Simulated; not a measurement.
**Two states of Cr2FeO4**

```
Fe Cr O
1.0
     0.00000    4.23618    4.23618
     4.23618    0.00000    4.23618
     4.23618    4.23618    0.00000
Fe Cr O
2 4 8
Direct
  0.12500 0.12500 0.12500
  0.87500 0.87500 0.87500
  0.50000 0.50000 0.50000
  0.00000 0.50000 0.50000
  0.50000 0.50000 0.00000
  0.50000 0.00000 0.50000
  0.26265 0.26265 0.26265
  0.28795 0.73735 0.73735
  0.26265 0.26265 0.71205
  0.73735 0.28795 0.73735
  0.71205 0.26265 0.26265
  0.73735 0.73735 0.73735
  0.26265 0.71205 0.26265
  0.73735 0.73735 0.28795
```

Method: PBE, with U_eff = 6.09 eV on Cr d, U_eff = 5.81 eV on Fe d (all-electron-ortho-atomic projectors); PAW, plane waves to 420 eV, 5×5×5 Γ-centred mesh, gaussian occupations (width 0.2046 eV), atoms fixed.

State A: Fe1 down, Fe2 down, Cr3 up, Cr4 up, Cr5 up, Cr6 up (collinear spin). State B: Fe1 up, Fe2 up, Cr3 up, Cr4 down, Cr5 down, Cr6 down (collinear spin).

Question: Compare the two self-consistent states.

Answer: State A is lower by 2.1 meV an atom at zero smearing.

```json
{"state": "A", "free energy (meV/atom)": "0.0", "largest moment in a small sphere (μB)": "3.35", "net moment (μB/cell)": "4.00", "gap on mesh (eV)": "2.92", "pressure (GPa)": "4.8", "largest force (eV/Å)": "0.16"}
{"state": "B", "free energy (meV/atom)": "2.1", "largest moment in a small sphere (μB)": "3.35", "net moment (μB/cell)": "2.00", "gap on mesh (eV)": "2.99", "pressure (GPa)": "4.8", "largest force (eV/Å)": "0.16"}
```

Origin: a database entry at a rescaled volume. Caveats: wide smearing; gaps of Fe, Co and Ni magnets come out low on these datasets; an odd or shifted mesh can miss the band edges, so this level's true gap may be smaller.

Cost: of two timed runs behind this (inputs of 14 atoms), the shorter took 4.9 min of wall time and the longer 5 min, on 2 threads (processor not recorded). The program was a development build.
